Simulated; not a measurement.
## Rb$_{2}$S: energy from the work of forces and stress

```
Rb S
1.0
     6.19000    0.00000    0.00000
    -3.09500    5.36070    0.00000
     0.00000    0.00000    8.37000
Rb S
4 2
Direct
  0.00000 0.00000 0.00000
  0.00000 0.00000 0.50000
  0.66667 0.33333 0.25000
  0.33333 0.66667 0.75000
  0.33333 0.66667 0.25000
  0.66667 0.33333 0.75000
```

All numbers below come from DFT PBE, scalar-relativistic, plane waves, PAW.

Cutoff 420 eV; k points 6×6×4 on the computed 6-atom cell (Γ-centred); Gaussian smearing, width 0.02 eV; no spin polarisation.

At the start the stress (GPa, compression positive, xx yy zz yz xz xy) is -3.38 -3.38 -1.58 0.00 0.00 0.00 and all forces are under 0.005 eV/Å. Each variant moves atoms by u and then strains the cell by ε, so an atom ends at (r + u)(1 + ε); shears are tensor components, each standing twice in ε. The starting volume is 277.74 Å³.

Variant 1: strain (xx yy zz yz xz xy, %) 4.02 3.50 5.06 -0.80 -1.12 -3.00, moves (Å) Rb1 (0.002, 0.056, 0.041); Rb2 (-0.063, 0.023, -0.145); Rb3 (0.074, 0.033, 0.021); Rb4 (0.042, -0.049, 0.190); S5 (-0.060, 0.113, -0.098); S6 (0.006, -0.177, -0.010). There the stress is -3.78 -3.18 -1.70 0.05 0.11 0.19 GPa and the forces (eV/Å) are Rb1 (0.04, 0.01, -0.09); Rb2 (0.01, 0.01, 0.16); Rb3 (0.05, -0.05, -0.03); Rb4 (-0.17, 0.07, 0.02); S5 (0.10, -0.03, -0.07); S6 (-0.04, 0.00, 0.01).

Variant 2: strain (xx yy zz yz xz xy, %) -1.13 -2.28 -2.98 0.56 -0.96 -1.00, moves (Å) Rb1 (0.066, -0.038, -0.033); Rb2 (-0.005, 0.003, -0.091); Rb3 (0.035, -0.020, -0.072); Rb4 (-0.030, 0.017, 0.055); S5 (-0.092, 0.053, 0.147); S6 (0.026, -0.015, -0.005). There the stress is -3.17 -2.97 -1.37 -0.07 0.12 0.17 GPa and the forces (eV/Å) are Rb1 (0.02, -0.01, -0.05); Rb2 (0.01, -0.01, 0.07); Rb3 (-0.02, 0.01, 0.06); Rb4 (0.02, -0.01, -0.12); S5 (0.06, -0.03, -0.13); S6 (-0.08, 0.05, 0.17).

Variant 3: strain (xx yy zz yz xz xy, %) -1.45 -1.45 0.05 0.00 0.00 0.00. There the stress is -3.20 -3.20 -1.54 0.00 0.00 0.00 GPa.

Variant 4: strain (xx yy zz yz xz xy, %) -1.58 -0.71 1.85 -0.02 -0.01 0.76, moves (Å) Rb1 (-0.051, 0.021, 0.101); Rb2 (-0.044, 0.033, -0.101); Rb3 (0.015, -0.009, 0.000); Rb4 (0.021, -0.012, 0.000); S5 (0.136, -0.079, 0.000); S6 (-0.078, 0.045, 0.000). There the stress is -2.97 -3.34 -1.57 0.00 0.00 -0.32 GPa and the forces (eV/Å) are Rb1 (0.01, -0.01, -0.16); Rb2 (0.01, 0.00, 0.16); Rb3 (-0.01, 0.01, 0.00); Rb4 (-0.05, 0.03, 0.00); S5 (-0.08, 0.05, 0.00); S6 (0.12, -0.07, 0.00).

**Question.** Estimate each change of free energy from forces and stresses by the trapezoid rule along the path (r + tu)(1 + tε), t from 0 to 1, and compare with the computed change.

**Answer.** The derivative of the energy along the path is −F·u(1 + tε) for the atoms and −V σ(1 + tε)⁻¹ : ε for the cell, with F, σ and V taken at t (σ positive in compression; 1 eV/Å³ = 160.2 GPa). Averaging t = 0 and t = 1 gives, in meV per atom:
```csv
variant,work on atoms,work on cell,sum,computed
1,3.2,104.2,107.5,109.4
2,3.8,-42.7,-38.9,-39.4
3,0.0,-27.2,-27.2,-27.2
4,5.1,-12.5,-7.3,-7.8
```

The rule is exact for a quadratic energy surface and overshoots a term ct³ by c/2, so the difference between the last two columns measures the net anharmonic part along the path (terms of opposite sign can cancel, and the finite basis adds a little): 0 to 6 % here.

Cost: 5 timed runs behind this (PBE single point; inputs of 6 atoms) needed 8 to 70 s of wall time each (median 25 s), on one thread of Arm Neoverse V1 or Arm Neoverse V2. Launch command: `dft run input.yaml --threads 1 --pin off --max-ram 2560MiB --backend cpu --events-out ev --progress --plain --runs-dir out`. The hosts were shared with other jobs. The program was a development build.
